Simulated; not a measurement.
# GeMo3: a closer look at a trial structure

Aim: for this structure of GeMo3, compute bands, density of states and charges, tighten the relaxation and compute its phonons.

Method: DFT PBE, scalar-relativistic, plane waves, PAW.

1 further run of the same task is left out (it didn't finish).

### 1 Starting point

It takes space group Pm-3n (No. 223, cubic). Conventional cell: a = 4.959 Å, b = 4.959 Å, c = 4.959 Å, α = 90.00°, β = 90.00°, γ = 90.00°. Around Ge (site symmetry m-3) lie 12 Mo at 2.77 Å. Mo (site symmetry -4m2) is surrounded by 2 Mo at 2.48 Å and 4 Ge at 2.77 Å.

Structure file:

```xyz
8
Lattice="4.9590 0.0000 0.0000 0.0000 4.9590 0.0000 0.0000 0.0000 4.9590" Properties=species:S:1:pos:R:3 pbc="T T T"
Ge    0.0000    0.0000    0.0000
Ge    2.4795    2.4795    2.4795
Mo    1.2398    0.0000    2.4795
Mo    3.7193    0.0000    2.4795
Mo    0.0000    2.4795    1.2398
Mo    0.0000    2.4795    3.7193
Mo    2.4795    3.7193    0.0000
Mo    2.4795    1.2398    0.0000
```

At a tolerance of 0.05 Å it has space group Pm-3n (No. 223); it has 15.24 Å³/atom, an uncorrected energy of -0.15 eV/atom over the elements.

### 2 Electronic structure at the relaxed geometry

The input, input.yaml:

```yaml
crystal:
  lattice:
    - [4.9590472442, 0.0, 0.0]
    - [0.0, 4.9590472442, 0.0]
    - [0.0, 0.0, 4.9590472442]
  atoms:
    - { symbol: Ge, position: [0.0, 0.0, 0.0] }
    - { symbol: Ge, position: [0.5, 0.5, 0.5] }
    - { symbol: Mo, position: [0.25, 0.0, 0.5] }
    - { symbol: Mo, position: [0.75, 0.0, 0.5] }
    - { symbol: Mo, position: [0.0, 0.5, 0.25] }
    - { symbol: Mo, position: [0.0, 0.5, 0.75] }
    - { symbol: Mo, position: [0.5, 0.75, 0.0] }
    - { symbol: Mo, position: [0.5, 0.25, 0.0] }
basis:
  ecutwfc: 420
kpoints:
  mp_grid: { grid: [8, 8, 8] }
  band_path:
    path:
      - [[0.0, 0.0, 0.0], [0.0, 0.5, 0.0], [0.5, 0.5, 0.0], [0.0, 0.0, 0.0], [0.5, 0.5, 0.5], [0.0, 0.5, 0.0]]
      - [[0.5, 0.5, 0.5], [0.5, 0.5, 0.0]]
    npoints: 14
hamiltonian:
  xc: pbe
scf:
  occupations: { method: gaussian, width: 0.1 }
  n_extra_bands: 20
output:
  forces: true
  stress: true
  eigenvalues: true
  populations: true
  dos: { projected: true, de: 0.02, nscf_kmesh: { grid: [10, 10, 10] } }
  bader: true
  write_density: true
  write_potential: true
  elf: true
  volumetric_format: npy
```

Launch:

```
dft run input.yaml --threads 1 --pin off --max-ram 2560MiB --backend cpu --events-out ev --progress --plain --runs-dir out
```

What it wrote:

```text
Warning: RAYON_NUM_THREADS=1 ignored (pool sized by the plan → 1); use --threads N
scf.n_extra_bands = 20 over 56 filled bands (N_el = 112.0): the run solves 76 bands
Engine: dft, x86_64-unknown-linux-gnu
Pseudopotentials: kind: paw
Pseudopotential: Ge, paw, valence charge 14, recommended cutoff 420 eV (normal), Ge.paw
Pseudopotential: Mo, paw, valence charge 14, recommended cutoff 420 eV (normal), Mo.paw
Functional definition: PBE
  parameter kappa = 0.804
  parameter beta = 0.06672455060314922
  exchange = pbe_x(kappa = kappa, mu = beta*pi^2/3)
  correlation = pbe_c(beta = beta)
Crystal: 8 atoms, lattice volume = 121.954 Å³
Basis set: ecut = 420 eV, 2373 PW (Γ), exchange–correlation on 72×72×72 points (8 copies of the dense FFT grid, shifted against one another)
Bands: 76, of which v1, the nominal top of the filled ones, is band 56 counted from 1 (55 counted from 0)
Symmetry: 48 space group operations
Space group: Pm-3n (ITA 223), of the structure as read, at distance tolerance 5.0e-5 Å
k-points: 35 of 512
Non-local potential: Ge, projectors of the file, l = 0: 2, l = 1: 2, l = 2: 3, l = 3: 1
Non-local potential: Mo, projectors of the file, l = 0: 3, l = 1: 2, l = 2: 2, l = 3: 1
PAW form: soft (Blöchl's): semilocal exchange-correlation on the pseudo side does not see the compensation charge
PAW one-centre angular grid: Ge, 590 points (default); XC on 64 Gauss nodes
PAW one-centre angular grid: Mo, 590 points (default); XC on 64 Gauss nodes
Initial density: superposition of atomic densities (neutral atoms: chi_scale 0, normalization atom), corrected by the library's trained network
Initial wavefunctions: pseudopotential atomic-orbital guess
Functional: x = pbe(κ = 0.804, μ = 0.2195149727645171), c = pbe(β = 0.06672455060314922)
SCF iter   1: F=—  HF=-38327.306161 eV  |F-HF|=—  |Δ(HF+E_count)|=         —  Δρ=5.71e-3  dr2=2.24e-2  ethr=1.77e-3  ⟨swp⟩=5.2  Hψ=9568  notcnv=0  defer=19
preconditioner: auto → Kerker (q_TF=auto, 2.690 Å⁻¹)  [metal: Δε(μ)=0.025 eV  Ē_g=13.361 eV  σ=0.100 eV  W_gap=0.14  n_scr=32 (ndim 8)  ℏωp=26.9 eV  f_vac=0.000  D(μ)=4.62/eV (n_scr^D=32)]
SCF iter   2: F=—  HF=-38327.305121 eV  |F-HF|=—  |Δ(HF+E_count)|=   1.04e-3  Δρ=3.14e-3  dr2=7.29e-3  ethr=2.00e-5  ⟨swp⟩=1.7  Hψ=3397  notcnv=0  defer=34
SCF iter   3: F=—  HF=-38327.303839 eV  |F-HF|=—  |Δ(HF+E_count)|=   1.28e-3  Δρ=4.20e-4  dr2=8.92e-5  ethr=6.51e-6  ⟨swp⟩=2.1  Hψ=4045  notcnv=0  defer=34
SCF iter   4: F=—  HF=-38327.303843 eV  |F-HF|=—  |Δ(HF+E_count)|=   3.68e-6  Δρ=1.58e-4  dr2=2.25e-5  ethr=7.96e-8  ⟨swp⟩=2.7  Hψ=4074  notcnv=0  defer=34
SCF iter   5: F=—  HF=-38327.303829 eV  |F-HF|=—  |Δ(HF+E_count)|=   1.35e-5  Δρ=3.93e-5  dr2=1.61e-6  ethr=2.01e-8  ⟨swp⟩=2.0  Hψ=3296  notcnv=0  defer=34
SCF iter   6: F=—  HF=-38327.303829 eV  |F-HF|=—  |Δ(HF+E_count)|=   1.75e-7  Δρ=1.18e-5  dr2=1.08e-7  ethr=1.44e-9  ⟨swp⟩=2.0  Hψ=3046  notcnv=0  defer=34
SCF iter   7: F=-38327.303829 eV  HF=-38327.303829 eV  |F-HF|=2.17e-9  |Δ(HF+E_count)|=   6.43e-9  Δρ=1.44e-6  dr2=3.35e-9  ethr=8.93e-11  ⟨swp⟩=11.7  Hψ=15324  notcnv=0
SCF 1 converged in 7 iterations: F = -38327.303829 eV  dr2 = 3.35e-9
NSCF: frozen V_eff on 86 k-points
NSCF: frozen V_eff on 56 k-points
SCF converged after 7 iterations
Free energy (F): -38327.303829 eV
Harris-Foulkes:  -38327.303829 eV  (|F-HF|=2.17e-9)
Internal energy: -38327.280426 eV  (E = F + TS)
E sigma→0 (E₀):  -38327.292127 eV
Entropy (-TS):   -0.023403 eV (-2.925 meV/atom)
Fermi energy:    20.018607 eV
--- Per-component energies (eV) ---
  E_band       = -415.025386
  E_kinetic    = 2881.027242
  E_local      = -8569.928432  (includes V_loc(G=0)·N_el)
  E_nonlocal   = 1701.183106
  E_hartree    = 3290.368341
  E_xc         = -1255.847608
  E_vxc        = -1508.798832  (∫ρ·V_xc dr)
  E_paw        = -23253.525647  (= ΣΔE_a)
  E_vpaw       = -1499.246834  (= ΣTr[D̂ρ^β])
  E_aug_tail   = 0.000771  (compensation charges beyond the density's cutoff)
  E_ewald      = -13120.558198
  E_smearing   = -0.023403  (= −TS)
  E_closure    = -0.000000  (closes the sum)
  Σ components = -38327.303829   (vs F -38327.303829, Δ=0.00e0)
--- Forces (eV/Å), atoms counted from 1 ---
  atom   1  Ge     0.00000000    -0.00000000     0.00000000
  atom   2  Ge     0.00000000     0.00000000    -0.00000000
  atom   3  Mo     0.00000000     0.00000000     0.00000000
  atom   4  Mo     0.00000000    -0.00000000     0.00000000
  atom   5  Mo    -0.00000000     0.00000000     0.00000000
  atom   6  Mo     0.00000000    -0.00000000    -0.00000000
  atom   7  Mo    -0.00000000     0.00000000     0.00000000
  atom   8  Mo     0.00000000    -0.00000000     0.00000000
  max |Σ_I F_I| component: 1.74e-17 eV/Å
--- Stress (GPa, compression-positive) ---
       -0.003199      -0.000000      -0.000000
        0.000000      -0.003199       0.000000
        0.000000       0.000000      -0.003199
  P = ⅓ Tr σ = -0.0032 GPa (-0.032 kbar)
--- Band table (eV; the first three rows and the last of 35) ---
  k-point 0: bands = ["-41.2745", "-41.1780", "-41.1780", "-40.8925", "-40.8925", "-40.8925", "-16.3655", "-16.3655", "-16.1870", "-15.5051", "-15.5051", "-15.5051", "-15.0722", "-15.0722", "-15.0722", "-15.0488", "-15.0488", "-15.0488", "-14.9364", "-14.9364", "-14.9364", "-14.2236", "-14.2236", "-14.2236", "-4.7204", "-4.7204", "-4.7147", "-4.7147", "-4.7060", "-4.7060", "-4.7060", "-4.7050", "-4.7050", "-4.7050", "8.9142", "10.3012", "14.7918", "14.7918", "14.7918", "15.1905", "15.1905", "15.1905", "15.5533", "15.5533", "15.9425", "16.9635", "16.9635", "16.9635", "17.0965", "17.9905", "17.9905", "17.9905", "18.4907", "18.4907", "21.1017", "21.1017", "21.1017", "21.1334", "22.1602", "22.1602", "22.5354", "22.5354", "22.5354", "22.5959", "22.5959", "22.5959", "22.9920", "22.9920", "23.1468", "24.5071", "24.5071", "24.5071", "25.3156", "25.3156", "25.3156", "28.7822"]
  k-point 1: bands = ["-41.2684", "-41.1808", "-41.1700", "-40.9047", "-40.8925", "-40.8925", "-16.3628", "-16.3274", "-16.1601", "-15.5028", "-15.5028", "-15.4851", "-15.1022", "-15.1022", "-15.0671", "-15.0651", "-15.0149", "-15.0149", "-14.9425", "-14.9425", "-14.9416", "-14.3106", "-14.2238", "-14.2238", "-4.7203", "-4.7198", "-4.7150", "-4.7147", "-4.7065", "-4.7065", "-4.7060", "-4.7053", "-4.7053", "-4.7051", "9.0039", "10.2776", "14.8382", "14.8382", "14.8480", "14.9596", "15.2507", "15.2507", "15.4813", "15.8525", "16.0757", "16.7274", "16.8854", "16.8854", "17.1441", "17.9802", "18.0781", "18.0781", "18.5460", "18.5644", "20.9338", "21.0324", "21.0324", "21.3822", "21.9243", "22.0115", "22.3960", "22.3960", "22.5185", "22.5185", "22.6478", "22.6990", "22.7237", "22.9627", "22.9882", "24.3547", "24.3547", "24.7469", "25.3329", "25.3329", "25.5676", "28.4750"]
  k-point 2: bands = ["-41.2531", "-41.1887", "-41.1447", "-40.9390", "-40.8925", "-40.8925", "-16.3548", "-16.2966", "-16.0013", "-15.4977", "-15.4977", "-15.4301", "-15.1298", "-15.1298", "-15.1118", "-15.0525", "-14.9796", "-14.9796", "-14.9565", "-14.9551", "-14.9551", "-14.5542", "-14.2243", "-14.2243", "-4.7200", "-4.7184", "-4.7158", "-4.7145", "-4.7085", "-4.7085", "-4.7059", "-4.7053", "-4.7053", "-4.7053", "9.2492", "10.2112", "14.3708", "14.9585", "14.9585", "14.9873", "15.3839", "15.3839", "15.6188", "16.1584", "16.4134", "16.6014", "16.8200", "16.8200", "17.2777", "17.9377", "18.1239", "18.1239", "18.5963", "18.6547", "20.3313", "20.9014", "20.9014", "21.6062", "21.7447", "21.7588", "22.0628", "22.0628", "22.4091", "22.4283", "22.4283", "22.6817", "22.7053", "22.8539", "22.9308", "24.0014", "24.0014", "25.3306", "25.3306", "25.3932", "25.8969", "28.0745"]
  k-point 34: bands = ["-41.0539", "-41.0539", "-41.0539", "-41.0539", "-41.0539", "-41.0539", "-15.4232", "-15.4232", "-15.3869", "-15.3869", "-15.3869", "-15.3869", "-15.3869", "-15.3869", "-15.0666", "-15.0666", "-15.0666", "-15.0666", "-15.0666", "-15.0666", "-15.0082", "-15.0082", "-15.0082", "-15.0082", "-4.7154", "-4.7154", "-4.7154", "-4.7154", "-4.7110", "-4.7110", "-4.7110", "-4.7110", "-4.7110", "-4.7110", "10.5344", "10.5344", "15.2607", "15.2607", "15.2607", "15.2607", "15.2607", "15.2607", "17.0337", "17.0337", "17.0337", "17.0337", "17.0337", "17.0337", "18.4929", "18.4929", "18.4929", "18.4929", "18.7867", "18.7867", "18.7867", "18.7867", "18.7867", "18.7867", "21.1573", "21.1573", "21.1573", "21.1573", "21.1573", "21.1573", "22.1055", "22.1055", "22.1055", "22.1055", "22.1055", "22.1055", "22.2588", "22.2588", "27.4898", "27.4898", "29.5942", "29.5942"]
--- Löwdin populations: 8 sites ---
  site symbol       q [e]
     0     Ge     14.2076
     1     Ge     14.2076
     2     Mo     13.8565
     3     Mo     13.8565
     4     Mo     13.8565
     5     Mo     13.8565
     6     Mo     13.8565
     7     Mo     13.8565
  spilling = 0.003981 (of n_electrons = 112.000000)
--- Bader charges: 8 sites ---
  site symbol  charge [e]  shift [e]
     0     Ge     -0.5181     0.0000
     1     Ge     -0.5181     0.0000
     2     Mo      0.1727     0.0000
     3     Mo      0.1727     0.0000
     4     Mo      0.1727     0.0000
     5     Mo      0.1727     0.0000
     6     Mo      0.1727     0.0000
     7     Mo      0.1726     0.0000
  estimated error of the sums over rays = 6.9e-4 e
```

It took 2.8 min on 1 thread of Intel Xeon Platinum 8259CL at 2.50GHz (Skylake/Cascade Lake), shared host; peak memory 0.76 GiB.

By site:

```tsv
atom	Löwdin electrons	Bader charge (e)	Bader volume (Å³)
Ge1	14.21	-0.52	15.2
Ge2	14.21	-0.52	15.2
Mo3	13.86	+0.17	15.3
Mo4	13.86	+0.17	15.3
Mo5	13.86	+0.17	15.3
Mo6	13.86	+0.17	15.3
Mo7	13.86	+0.17	15.3
Mo8	13.86	+0.17	15.3
```

The Löwdin counts miss 0.45 of the 112 electrons, which the atomic orbitals do not span, so they are no charges.

From bands.tsv, the levels nearest the Fermi level at the path's corners, in eV from the Fermi level:

```
point  band 53  band 54  band 55  band 56  band 57  band 58  band 59  band 60
    Γ    -1.53    -1.53     1.08     1.08     1.08     1.11     2.14     2.14
    X    -1.73    -1.73     0.17     0.17     0.86     0.86     1.35     1.35
    M    -0.95    -0.87    -0.81    -0.81    -0.64    -0.50    -0.20     0.12
    Γ    -1.53    -1.53     1.08     1.08     1.08     1.11     2.14     2.14
    R    -1.23    -1.23    -1.23    -1.23    -1.23    -1.23     1.14     1.14
    X    -1.73    -1.73     0.17     0.17     0.86     0.86     1.35     1.35
    R    -1.23    -1.23    -1.23    -1.23    -1.23    -1.23     1.14     1.14
    M    -0.95    -0.87    -0.81    -0.81    -0.64    -0.50    -0.20     0.12
```

Counts of states by energy window (eV from the Fermi level), total and by projection:

| from | to | total | Ge 4p | Mo 5s | Mo 4d |
| --- | --- | --- | --- | --- | --- |
| -8 | -7 | 0.00 | 0.00 | 0.00 | 0.00 |
| -7 | -6 | 0.29 | 0.10 | 0.07 | 0.10 |
| -6 | -5 | 4.33 | 1.40 | 0.83 | 1.88 |
| -5 | -4 | 7.59 | 1.93 | 0.39 | 5.10 |
| -4 | -3 | 8.97 | 0.92 | 0.34 | 7.46 |
| -3 | -2 | 5.99 | 0.38 | 0.16 | 5.26 |
| -2 | -1 | 9.28 | 0.63 | 0.31 | 7.98 |
| -1 | 0 | 3.55 | 0.20 | 0.04 | 3.19 |
| 0 | 1 | 5.30 | 0.26 | 0.11 | 4.74 |
| 1 | 2 | 9.68 | 0.46 | 0.28 | 8.45 |
| 2 | 3 | 9.78 | 0.45 | 0.39 | 8.19 |
| 3 | 4 | 4.43 | 0.56 | 0.47 | 2.90 |
| 4 | 5 | 2.56 | 0.78 | 0.39 | 0.99 |
| 5 | 6 | 3.43 | 1.26 | 0.66 | 0.95 |

Below -8 eV lie 72 or so more states.

Density in a lattice plane of the grid's cell (edges 4.96 and 4.96 Å, at 0.000 of the third edge), which holds Ge and Mo.

Ten even steps from ' ' (0.25 e/Å³) to '@' (56.78 e/Å³):
```
++--                                          --
..                                              
                                                
                                                
                                                
                                                
                                                
                                                
          ......                  ......        
          ......                  ......        
          ......                  ......        
                                                
                                                
                                                
                                                
                                                
                                                
..                                              
++--                                          --
@@**..                                      ..**
```
Columns run along the first of these edges and rows up along the second, over one cell in 24 and 20 even steps from the bottom left corner. Atoms in the plane (fractional): Ge at (0.00, 0.00), Mo at (0.25, 0.50), Mo at (0.75, 0.50).

ELF in the same plane.

Ten even steps from '0' (0.01) to '9' (0.75):
```
001345654444444445654310
113456655444444455665431
444556655544444555665544
555554445555555554445555
664322233456665433222346
543223333334543333332234
432357875333433357875323
434799998643334689999743
446998789864446898789964
447996469974447996469974
446998789864446898789964
434799998643334689999743
432357875333433357875323
543223333334543333332234
664322233456665433222346
555554445555555554445555
444556655544444555665544
113456655444444455665431
001345654444444445654310
300245654444444445654200
```
Columns run along the first of these edges and rows up along the second, over one cell in 24 and 20 even steps from the bottom left corner. Atoms in the plane (fractional): Ge at (0.00, 0.00), Mo at (0.25, 0.50), Mo at (0.75, 0.50).

Both are smooth fields of the valence electrons: close to the nuclei they are not physical.

Outside the cores ELF peaks at 0.50 beside Ge, off the lines to its neighbours, 1.3 Å from Ge; 0.48 between the atoms, 1.7 Å from Mo.

(Part 1 of 3 ends here.)
